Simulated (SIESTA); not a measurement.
TiAs:

```
As Ti
1.0
     3.68019    0.00000    0.00000
    -1.84009    3.18714    0.00000
     0.00000    0.00000    6.02367
As Ti
2 2
Direct
  0.33333 0.66667 0.25000
  0.66667 0.33333 0.75000
  0.00000 0.00000 0.00000
  0.00000 0.00000 0.50000
```

The cell is a database's computed one.

| Property | Result |
| --- | --- |
| Program | SIESTA 5.4.2 |
| Task | single point |
| Functional | PBEsol |
| Potentials or basis | PseudoDojo 0.4 standard (PBEsol files) |
| Basis | DZP (energy shift 0.003 Ry; two zetas on semicore shells) |
| Grid cutoff | 800 Ry |
| Energy shift | 0.003 Ry |
| k mesh | 8 × 8 × 5 |
| Occupations | fermi-dirac, width 0.05 eV |
| Spin | no spin polarisation |

On this cell: pressure -1.8 GPa; largest force under 0.003 eV/Å; band gap on the k mesh none (metal or under the smearing width).

The same run follows on a disturbed copy (atoms moved at random, drawn with an rms of 0.05 Å):

```
As Ti
1.0
     3.68019    0.00000    0.00000
    -1.84009    3.18714    0.00000
     0.00000    0.00000    6.02367
As Ti
2 2
Direct
  0.34565 0.66954 0.24646
  0.68048 0.34792 0.75320
  0.99126 0.99308 0.99752
  0.00378 0.00674 0.48263
```

Question: What changes?

Answer: The energy (extrapolated to zero smearing) moves by +21.6 meV/atom; pressure -1.1 GPa; largest force 1.043 eV/Å; band gap on the k mesh none (metal or under the smearing width).

Forces in eV/Å, atoms in the order of the input:
```
As  -0.456 -0.055 -0.193
As  -0.195 -0.414 -0.679
Ti   0.432  0.492 -0.148
Ti   0.221 -0.023  1.019
```

Stress tensor (GPa, compression positive):
```
-2.33  0.51  0.05
 0.51 -1.13  0.16
 0.05  0.16  0.06
```

Caveats: the basis of atomic orbitals isn't converged, which shifts pressures, moduli and gaps.

Run times: of two timed runs behind this (PBEsol single point; inputs of 4 atoms), the shorter took 1.7 min of wall time and the longer 2.1 min, on one thread of Intel Xeon 6975P-C (Granite Rapids). Launch command: `siesta < TiAs.fdf > TiAs.out 2>&1`. The hosts were shared with other jobs, which can slow a run.
